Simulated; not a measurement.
Lattice vibrations of BN at Γ

All numbers below come from DFT LDA, scalar-relativistic, plane waves, PAW. Cutoff 420 eV, 12×12×12 k-points (Γ-centred), fixed occupations. No spin polarisation. Phonons by linear response, acoustic sum rule imposed.

Relaxed structure:
```
B N
1.0
     0.00000    1.79027    1.79027
     1.79027    0.00000    1.79027
     1.79027    1.79027    0.00000
B N
1 1
Direct
  0.00000 0.00000 0.00000
  0.75000 0.75000 0.75000
```

Question: Give the high-frequency dielectric tensor ε∞.

Answer:
```
4.57 0.00 0.00
0.00 4.57 0.00
0.00 0.00 4.57
```

Question: Give the Born effective charges.

Answer:
```
      atom Z*xx Z*yy Z*zz mean
B (atom 1)   1.88   1.88   1.88   1.88
N (atom 2)  -1.88  -1.88  -1.88  -1.88
```

Question: How large is the static dielectric tensor with the ions free to move, and what share of it is ionic?

Answer:
```
6.7 0.0 0.0
0.0 6.7 0.0
0.0 0.0 6.7
```
The ions give 32 % of its trace.

Time and hardware: a run of the LDA phonon calculation behind this took 27 s (wall time) on one thread of AMD EPYC 7571, with a peak memory of 0.43 GiB. The host was shared, so the time is rough. The program was a development build.
